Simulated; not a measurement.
# Li2CuO2 (Immm): energies of magnetic orders

One table from this session's results is given with a row withheld; the runs are named, their logs left out.

Computed with an electronic-structure code (DFT PBE+U (U_eff = 4 eV on Cu 3d), scalar-relativistic, plane waves, PAW, unless a step's input says otherwise).

## The structure to begin with

The structure is orthorhombic, space group Immm (No. 71). Conventional cell: a = 2.903 Å, b = 3.709 Å, c = 9.368 Å, α = 90.00°, β = 90.00°, γ = 90.00°. Li (site symmetry mm2) is surrounded by 4 O at 1.96 to 1.99 Å. Cu (site symmetry mmm) is surrounded by 4 O at 1.98 Å. O (site symmetry mm2) is surrounded by 4 Li at 1.96 to 1.99 Å and 2 Cu at 1.98 Å.

Structure file:

```cif
data_structure
_symmetry_space_group_name_H-M 'Immm'
_symmetry_Int_Tables_number 71
_cell_length_a 2.9033
_cell_length_b 3.7089
_cell_length_c 9.3685
_cell_angle_alpha 90.000
_cell_angle_beta 90.000
_cell_angle_gamma 90.000
_cell_volume 100.88
loop_
_atom_site_label
_atom_site_type_symbol
_atom_site_symmetry_multiplicity
_atom_site_Wyckoff_symbol
_atom_site_fract_x
_atom_site_fract_y
_atom_site_fract_z
_atom_site_occupancy
Li1 Li 4 j 0.50000 0.00000 0.78915 1
Cu1 Cu 2 d 0.00000 0.50000 0.00000 1
O1 O 4 i 0.50000 0.50000 0.85562 1
```

This cell comes from an earlier session at PBE+U (U_eff = 4 eV on Cu 3d): 10.088 Å³/atom at 0.04 GPa, on a 10×10×10 mesh.

Set-up of the first run:

The input, input.yaml:

```yaml
crystal:
  lattice:
    - [2.9033134031, 0.0, 0.0]
    - [0.0, 3.7088713513, 0.0]
    - [0.0, 0.0, 9.3684583945]
  atoms:
    - { symbol: Li, position: [0.0, 0.5, 0.2891518116] }
    - { symbol: Li, position: [0.5, 0.0, 0.2108481884] }
    - { symbol: Cu, position: [0.0, 0.5, 0.0], spin: 1.0 }
    - { symbol: O, position: [0.0, 0.0, 0.3556235271] }
    - { symbol: O, position: [0.0, 0.0, 0.6443764729] }
    - { symbol: Li, position: [0.5, 1.0, 0.7891518116] }
    - { symbol: Li, position: [1.0, 0.5, 0.7108481884] }
    - { symbol: Cu, position: [0.5, 1.0, 0.5], spin: 1.0 }
    - { symbol: O, position: [0.5, 0.5, 0.8556235271] }
    - { symbol: O, position: [0.5, 0.5, 1.1443764729] }
basis:
  ecutwfc: 420
  ecutrho_ratio: 4
kpoints:
  mp_grid: { grid: [5, 4, 2] }
hamiltonian:
  xc: pbe
  hubbard: { sites: [{ species: Cu, l: d, u_eff: 4.0 }] }
scf:
  occupations: { method: gaussian, width: 0.05 }
output:
  forces: true
  stress: true
  eigenvalues: true
  populations: true
  hubbard: { sites: [{ species: Cu, l: d }] }
magnetization:
  spin_polarized: true
```

Command:

```sh
$ dft run input.yaml --threads 4 --pin off --max-ram 10240MiB --backend cpu --events-out ev --progress --plain --runs-dir out
```

Steps of the session up to this table: Coarse mesh, to find the state of the open shells; Ferromagnetic, larger cell; Antiferromagnetic, propagation vector (1, 1, 1); Antiferromagnetic, propagation vector (1/2, 1/2, 0); Antiferromagnetic, propagation vector (1/2, 0, 1/2); Antiferromagnetic, propagation vector (1, 1/2, 1/2).

One table of the session follows, with a row left open; its other results are not shown here.

| order | above the lowest (meV/atom) | gap on the mesh (eV) |
| --- | --- | --- |
| ferromagnetic | 1.1 | 0.65 |
| antiferromagnetic, propagation vector (1, 1, 1) | 0.0 | 1.18 |
| antiferromagnetic, propagation vector (1/2, 1/2, 0) | ? | ? |
| antiferromagnetic, propagation vector (1/2, 0, 1/2) | 2.4 | 1.01 |
| antiferromagnetic, propagation vector (1, 1/2, 1/2) | 0.4 | 0.92 |

Q: Estimate the row for antiferromagnetic, propagation vector (1/2, 1/2, 0) from the others.

The run gave: above the lowest (meV/atom): 2.4; gap on the mesh (eV): 1.05.

Caveats from the session: Only these orders were tried, at zero temperature; the one found in experiment may not be among them. Warnings in the runs' records: stability check not made.

Timing: 18 of the runs behind this (inputs of 5 to 10 atoms) took 3.5 to 19 s of wall time each (median 4.8 s), on 4 threads of Intel Xeon Platinum 8488C (Sapphire Rapids). Among them: PBE+U single point (13 runs, 10 atoms), 3.5 to 10 s each; PBE+U cell relaxation (10 atoms), 16 s; PBE+U fixed-volume relaxation (5 atoms), 19 s. Each time covers all that its run computed. The hosts were shared, and the program was a development build.
